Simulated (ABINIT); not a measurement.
TiAu, 4 atoms in the cell. Symmetry: Pmma, No. 51, orthorhombic system. Conventional cell: a = 4.615 Å, b = 2.955 Å, c = 4.948 Å, α = 90.00°, β = 90.00°, γ = 90.00°. Au (site symmetry mm2) is surrounded by 8 Ti at 2.83 to 2.90 Å and 4 Au at 2.89 to 2.96 Å. Ti (site symmetry mm2) has 8 Au at 2.83 to 2.90 Å and 4 Ti at 2.91 to 2.96 Å as nearest neighbours. The cell is a database's computed one.

| Item | Value |
| --- | --- |
| Program | ABINIT 10.8.3 (patched build) |
| Task | band structure |
| Functional | LDA |
| Potentials or basis | HGH LDA |
| Cutoff | 599 eV |
| k mesh | 6 × 9 × 6 |
| Occupations | fermi-dirac, width 0.05 eV |
| Spin | no spin polarisation |

Potentials or basis: HGH LDA.

Command:

```sh
$ abinit run.abi > log 2>&1
```

Hardware: 1 thread of Arm Neoverse V1 (shared host).

Question: Estimate the wall time of this run.

Answer: Run time: 2.6 min on 1 thread of Arm Neoverse V1, with other jobs on the host, peak memory 0.11 GiB. Counts: scf iterations 26, mpi ranks 1, k points 80, bands 9, plane waves 2266.
